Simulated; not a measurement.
BiAu:

```
CELL_PARAMETERS angstrom
2.22316 -2.20095 0.00000
2.22316 2.20095 0.00000
-0.16568 0.00000 5.70356
ATOMIC_POSITIONS crystal
Bi 0.00000 0.00000 0.50000
Au 0.00000 0.00000 0.00000
```

The cell comes from a database or a generator and needn't be the stable form of this composition.

Program: an electronic-structure code. Alike in all runs: task band structure; potentials or basis all-electron LAPW, scalar-relativistic; no spin polarisation; cell as given; k mesh 9 × 9 × 5; cutoff (eV) 255; smearing fermi-dirac 0.05 eV; basis error allowed 0.001 eV/atom.

Question: Order these runs on this cell by their pressure, lowest first.
A. level BLYP
B. level LDA
C. level PBE
D. level RPBE
E. level PBEsol

Answer: B (-5.6 GPa), E (-3.6 GPa), C (0.1 GPa), D (2.2 GPa), A (4.7 GPa).

Not every run made on this cell is shown here.

Time and hardware: 5 timed runs behind this (inputs of 2 atoms) took 71 to 73 s of wall time each (median 71 s), on one thread of Arm Neoverse V1. The hosts were shared with other jobs. The program was a development build.
